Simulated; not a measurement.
## Formation energy of KMnF3

Level of theory: DFT, r²SCAN, scalar-relativistic, collinear spin; plane waves to 500 eV with PAW datasets, 6×6×6 k-mesh, Gaussian smearing of 0.05 eV; PAW files: the program's generated set soft_2.

The chain of runs began from a measured cell (COD), expanded in volume.

Symmetry: Pm-3m, No. 221, cubic system. The conventional cell has a = 4.186 Å, b = 4.186 Å, c = 4.186 Å, α = 90.00°, β = 90.00°, γ = 90.00°. Around K (site symmetry m-3m) lie 12 F at 2.96 Å. Mn (site symmetry m-3m) has 6 F at 2.09 Å as nearest neighbours. Around F (site symmetry 4/mmm) lie 2 Mn at 2.09 Å. (Shells end 15 % past the nearest neighbour.)

The elements were computed in their standard states (gases as isolated molecules) with the same datasets, cutoff and functional. The compound's run is ferromagnetic, with site spin moments Mn 4.23; F 0.07 μB. Total energies depend on the potentials used, so only differences within one code and one set of settings carry meaning.

Energy of the relaxed cell (5 atoms, smearing extrapolated to zero): -7881.991 eV. Elements, in eV/atom: K -1542.477, Mn -3903.879, F -806.856.

Task: What is the formation energy?

Result: [-7881.991 − (1 × -1542.477 + 1 × -3903.879 + 3 × -806.856)] / 5 = -3.01 eV/atom, or -291 kJ per mole of atoms.

The value is for 0 K, without zero-point energy and without any correction for the binding of gas molecules. Uncorrected semilocal values for oxides, chalcogenides and halides often miss by tenths of an eV an atom. A negative value shows stability against the elements alone, not against other compounds or structures.

Bader charges against formal ones: K +0.90 (+1), Mn +1.63 (+2), F −0.84 (−1). The cations give up 84 % of the formal charge; Bader charges stay under formal ones because the anions' density reaches into the cations' basins, though a share this high marks a strongly ionic bond.

The run wasn't fully tested for a lower electronic state. Site moments are of spin, integrated over atomic spheres. Only parallel moments were tried, so the real magnetic order may be another.

Time and hardware: the run behind this (5 atoms in its input, 3 SCF iterations) took 19 s of wall time on 4 threads of Arm Neoverse V2, with a peak memory of 0.67 GiB. Launch command: `dft run input.yaml --threads 4 --pin off --max-ram 7168MiB --backend cpu --events-out ev --progress --plain --runs-dir out`. The host was shared with other jobs. The program was a development build.
